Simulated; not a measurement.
Crystal: YbB6.

```
Yb B
1.0
     4.14440    0.00000    0.00000
     0.00000    4.14440    0.00000
     0.00000    0.00000    4.14440
Yb B
1 6
Direct
  0.00000 0.00000 0.00000
  0.50000 0.50000 0.79300
  0.50000 0.50000 0.20700
  0.50000 0.79300 0.50000
  0.79300 0.50000 0.50000
  0.50000 0.20700 0.50000
  0.20700 0.50000 0.50000
```

Base run:

| Item | Value |
| --- | --- |
| Program | unnamed code |
| Functional | PBEsol |
| Potentials or basis | all-electron LAPW, scalar-relativistic |
| Cutoff | 286 eV |
| Density cutoff | 1145 eV |
| Basis error allowed | 0.002 eV/atom |
| k mesh | 7 × 7 × 7 |
| Occupations | fermi-dirac, width 0.05 eV |
| Spin | collinear spin, ferromagnetic start |
| Starting moments | [1.0, 0.0, 0.0, 0.0, 0.0, 0.0, 0.0] μB |

Its results: pressure -2.9 GPa; net moment 0.00 μB per cell; largest force 1.616 eV/Å.

Question: The run is repeated on the same cell with these changes: functional from PBEsol to LDA. What comes out?

Answer: Pressure -7.4 GPa; net moment 0.00 μB per cell; largest force 1.398 eV/Å.

LDA binds more tightly than PBEsol, so the same cell stands under less pressure.

Caveats: an open f shell can end in a state above the lowest; forces of over 1 eV/Å show positions far from the minimum, so gaps and moduli don't describe the material at rest.

Not every run made on this cell is shown here.

Wall-clock times with 7 atoms in the input: LDA band structure, 44 s; PBEsol band structure, 52 s. They ran on 4 threads of Intel Xeon at 2.5 GHz (Skylake/Cascade Lake). Launch command: `dft run input.yaml --threads 4 --pin off --max-ram 14336MiB --backend cpu --events-out ev --progress --plain --runs-dir out`. This isn't a like-for-like benchmark. The hosts were shared, so the times are rough. The program was a development build.
